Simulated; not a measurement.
NiI2:

```
I Ni
1.0
     1.94600    1.12352    6.54467
    -1.94600    1.12352    6.54467
     0.00000   -2.24705    6.54467
I Ni
2 1
Direct
  0.75000 0.75000 0.75000
  0.25000 0.25000 0.25000
  0.00000 0.00000 0.00000
```

Base run:

| Item | Value |
| --- | --- |
| Program | unnamed code |
| Functional | PBEsol |
| Potentials or basis | all-electron LAPW, scalar-relativistic |
| Cutoff | 224 eV (chosen from the basis error) |
| Basis error allowed | 0.002 eV/atom |
| k mesh | 8 × 8 × 8 |
| Occupations | fermi-dirac, width 0.05 eV |
| Spin | collinear spin, ferromagnetic start |
| Starting moments | [0.0, 0.0, 1.0] μB |

Its results: band gap on the k mesh none (metal or under the smearing width); pressure -3.4 GPa; net moment 1.92 μB per cell; site moments I +0.26; Ni +1.24 μB; largest force 1.023 eV/Å.

Problem. The run is repeated on the same cell with these changes: potentials or basis from all-electron LAPW, scalar-relativistic to all-electron LAPW, non-relativistic. What comes out?

Solution. Band gap on the k mesh none (metal or under the smearing width); pressure -2.9 GPa; net moment 1.88 μB per cell; site moments I +0.26; Ni +1.19 μB; largest force 0.986 eV/Å.

Caveats: spin-orbit coupling is left out, which moves the levels of the heavy elements; semilocal functionals often make such compounds metallic where correlation or magnetic order opens a gap, which also shifts bond lengths; forces of over 1 eV/Å show positions far from the minimum, so gaps and moduli don't describe the material at rest (some runs); relativity is left out, which matters for the heavier elements (some runs).

Two timed runs behind this (PBEsol band structure; inputs of 3 atoms) took 33 s of wall time each, on 4 threads of Arm Neoverse V1. Launch command: `dft run input.yaml --threads 4 --pin off --max-ram 12288MiB --backend cpu --events-out ev --progress --plain --runs-dir out`. The hosts were shared with other jobs. The program was a development build.
